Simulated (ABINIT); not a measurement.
Runs of ABINIT 10.8.3 (patched build) on SrAs2Ru2. It takes space group I4/mmm (No. 139, tetragonal). Conventional cell: a = 4.175 Å, b = 4.175 Å, c = 11.401 Å, α = 90.00°, β = 90.00°, γ = 90.00°. Ru (site symmetry -4m2) has 4 As at 2.42 Å as nearest neighbours. Around Sr (site symmetry 4/mmm) lie 8 As at 3.37 Å and 8 Ru at 3.53 Å. As (site symmetry 4mm) is surrounded by 4 Ru at 2.42 Å. The cell is a database's computed one.

| level | potentials or basis | k mesh | mesh quality | gap on the mesh (eV) | pressure (GPa) | largest force (eV/Å) |
| --- | --- | --- | --- | --- | --- | --- |
| PBE | JTH PAW PBE v2.0 | 5 × 5 × 5 | coarse | none | (b) | 0.43 |
| LDA | JTH PAW LDA v2.0 | 4 × 4 × 4 | coarse | none | -5.7 | 0.25 |
| LDA | JTH PAW LDA v2.0 | 7 × 7 × 7 | not flagged | none | -5.7 | 0.17 |
| PBEsol | JTH PAW PBE v2.0 | 7 × 7 × 7 | not flagged | none | -2.5 | 0.09 |
| LDA | JTH PAW LDA v2.0 | 5 × 5 × 5 | coarse | none | (a) | 0.13 |
| PBEsol | JTH PAW PBE v2.0 | 4 × 4 × 4 | coarse | none | -2.5 | (c) |
| PBEsol | JTH PAW PBE v2.0 | 5 × 5 × 5 | coarse | none | -2.4 | 0.13 |
| PBE | JTH PAW PBE v2.0 | 4 × 4 × 4 | coarse | none | 2.2 | 0.31 |

Alike in all rows: task single point; no spin polarisation; cell as given; cutoff (eV) 408; smearing fermi-dirac 0.05 eV.

Task: Estimate the missing entries.

Result: (a) -5.6; (b) 2.3; (c) 0.01.

Caveats: some runs use coarse meshes; the PAW data sets were made with another functional, which shifts forces and pressure a little (some runs).

A k mesh can miss the band edges, and the runs leave out spin-orbit coupling on As, Ru, Sr.

A gap of «none» marks a metal or a gap under the smearing width.

Wall time of the runs with 5 atoms in the input: PBE single point (2 runs), 97 s to 2.4 min each; LDA single point (3 runs), 85 s to 5.2 min each; PBEsol single point (3 runs), 1.9 to 5.5 min each. They ran on one thread of Arm Neoverse V1. Launch command: `abinit run.abi > log 2>&1`. The times give a sense of scale, and aren't a controlled comparison. The hosts were shared with other jobs, which can slow a run.
